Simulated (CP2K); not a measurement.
BaCu2As2:

```
Ba As Cu
1.0
     6.55657    0.00000    0.00000
     3.82346    5.32633    0.00000
    -5.19002   -2.66317    2.99331
Ba As Cu
1 2 2
Direct
  0.00000 0.00000 0.00000
  0.35686 0.35686 0.00000
  0.64314 0.64314 0.00000
  0.75000 0.25000 0.50000
  0.25000 0.75000 0.50000
```

The cell is a database's computed one.

Base run:

| Quantity | Value |
| --- | --- |
| Program | CP2K 2026.2 |
| Functional | PBE |
| Potentials or basis | POTENTIAL_UZH Ba GTH-PBE-q10, As GTH-PBE-q5, Cu GTH-PBE-q11; TZVP-MOLOPT-PBE-GTH basis |
| Density cutoff | 6123 eV |
| k mesh | 9 × 9 × 9 |
| Occupations | fermi-dirac, width 0.0259 eV |
| Spin | no spin polarisation |

Its results: band gap on the k mesh none (metal or under the smearing width); pressure 1.9 GPa; largest force 0.401 eV/Å.

Problem. The run is repeated on the same cell with these changes: functional from PBE to PBEsol; eps_default from 1.0E-9 to 1.0E-10. What comes out?

Solution. Band gap on the k mesh none (metal or under the smearing width); pressure -1.3 GPa; largest force 0.260 eV/Å.

Caveats: spin-orbit coupling is left out, which moves the levels of the heavy elements; the basis of atomic orbitals isn't converged, which shifts pressures, moduli and gaps; the potentials were made for another functional, which shifts forces and pressure (some runs).

Wall times with 5 atoms in the input: PBE band structure, 6.1 min; PBEsol band structure, 6.6 min. They ran on 2 threads of Arm Neoverse N1. Launch command: `OMP_NUM_THREADS=2 cp2k.psmp -i bacu2as2_bands.inp -o bacu2as2_bands.out`. The times give a sense of scale, and aren't a controlled comparison. The hosts were shared, so the times are rough.
